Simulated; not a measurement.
Clean, relaxed (110) surface of SnS, space group Fm-3m (No. 225) (top face towards +c; atoms held fixed, by place in the list: 1, 2, 3, 4):

```
CELL_PARAMETERS angstrom
4.05837 0.00000 0.00000
0.00000 5.73941 0.00000
0.00000 0.00000 23.08756
ATOMIC_POSITIONS crystal
Sn 0.50000 0.00000 0.36816
S 0.50000 0.50000 0.36816
Sn 0.00000 0.50000 0.45605
S 0.00000 0.00000 0.45605
Sn 0.50000 0.00000 0.55635
S 0.50000 0.50000 0.56401
Sn 0.00000 0.50000 0.63858
S 0.00000 0.00000 0.63057
```

Theory: DFT PBEsol, scalar-relativistic, plane waves, PAW. Plane waves to 420 eV, a k mesh through Γ of 7×5×1 on the computed 8-atom cell and Gaussian smearing (0.05 eV); no spin polarisation. The cell repeats along c with a dipole correction in the vacuum.

With the adsorbate the run is spin-polarised, so any moments that the slab's own atoms take up count into E_ads.

Br (atom) is adsorbed on the top face, one adsorbate per 23.3 Å², and relaxed from 3 starting sites (fractions of a and b). E_ads counts from the clean slab and the free adsorbate (spin-polarised where it has unpaired electrons); negative means bound. Heights count from the highest slab atom after relaxation. Δp counts per cell along +c. Bonded neighbours lie within 1.25 times the sum of covalent radii (1.35 for H) and, on that scale, within 12 % of the closest. With the adsorbate the cell is lengthened along c to keep the vacuum.

| start | ends at | E_ads (eV) | height (Å) | shortest contact | Δp (e·Å) |
| --- | --- | --- | --- | --- | --- |
| top (Sn) at (0.00, 0.50) | (0.00, 0.50), 1 bonded neighbour (Sn) | -2.03 | 2.53 | Br–Sn 2.53 Å | -0.217 |
| hollow (S-Sn) at (0.50, 0.25) | (0.50, 0.49), 2 bonded neighbours (Sn) | -2.64 | 1.91 | Br–Sn 2.78 Å | -0.143 |
| bridge (Sn-S) at (0.00, 0.25) | (0.00, 0.49), 1 bonded neighbour (Sn) | -2.03 | 2.53 | Br–Sn 2.53 Å | -0.217 |

Among the sites tried, the lowest end comes from the hollow (S-Sn) at (0.50, 0.25) start; other sites may lie lower.

Each end is the local minimum or symmetric point that its start leads to. The slab is only 6.1 Å thick, so the energies aren't converged with thickness.

The reference crystal is the rock-salt form of SnS, which isn't its usual structure.

Wall times, where recorded: PBEsol cell relaxation (2 atoms), 6 s on one thread; PBEsol single point, 2.9 min on one thread; PBEsol relaxation (4 runs, 8 to 9 atoms), 38 s to 14 min each on 2 threads. They ran on AMD EPYC 9R45 (Zen 5) or Arm Neoverse V2 (where recorded). Launch command of the longest: `dft run input.yaml --threads 2 --pin off --max-ram 5120MiB --backend cpu --events-out ev --progress --plain --runs-dir out`. The times give a sense of scale, and aren't a controlled comparison. Some hosts were shared, so the times are rough. The program was a development build.
